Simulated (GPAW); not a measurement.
The system is MnO.

```
Mn O
1.0
     0.00000    2.22391    2.22391
     2.22391    0.00000    2.22391
     2.22391    2.22391    0.00000
Mn O
1 1
Direct
  0.00000 0.00000 0.00000
  0.50000 0.50000 0.50000
```

The cell is a database's computed one.

* Program: GPAW 26.7.0
* Task: relaxation of cell and atoms
* Functional: PBEsol
* Potentials or basis: PAW data sets generated in the run's folder for this functional
* Cutoff: 800 eV
* Basis: pw
* k mesh: 9 × 9 × 9
* Occupations: fermi-dirac, width 0.05 eV
* Spin: collinear spin, ferromagnetic start
* Starting moments: [4.0, 0.0] μB

At the start: pressure -6.3 GPa; volume 11.00 Å³/atom.

Q: How do energy, volume and symmetry change on relaxing?

A: Over 4 steps the energy falls by 10.2 meV/atom and the volume is 10.47 Å³/atom (-4.8 %); space group Fm-3m (No. 225, to 0.05 Å); moment 4.60 μB per cell.

Step by step:
```csv
step,energy change (eV),largest force (eV/Å),pressure (GPa),volume (Å³)
1,0.0000,0.0000,-6.28,22.00
2,-0.0070,0.0000,-5.29,21.80
3,-0.0198,0.0000,0.86,20.80
4,-0.0204,0.0000,-0.06,20.93
```

Final structure:
```xyz
2
Lattice="0.0000 2.1874 2.1874 2.1874 0.0000 2.1874 2.1874 2.1874 0.0000" Properties=species:S:1:pos:R:3 pbc="T T T"
Mn    0.0000    0.0000    0.0000
O     2.1874    2.1874    2.1874
```

Caveat: each step starts from the last one's moments, so a moment once lost doesn't come back; the real-space grid changes only in steps as the cell moves; a cell with one magnetic atom can't hold antiferromagnetic order, which such compounds often take.

Cost: the PBEsol cell relaxation behind this (2 atoms in its input) took 2.7 min on one thread of Arm Neoverse V1. The host was shared with other jobs, which can slow a run.
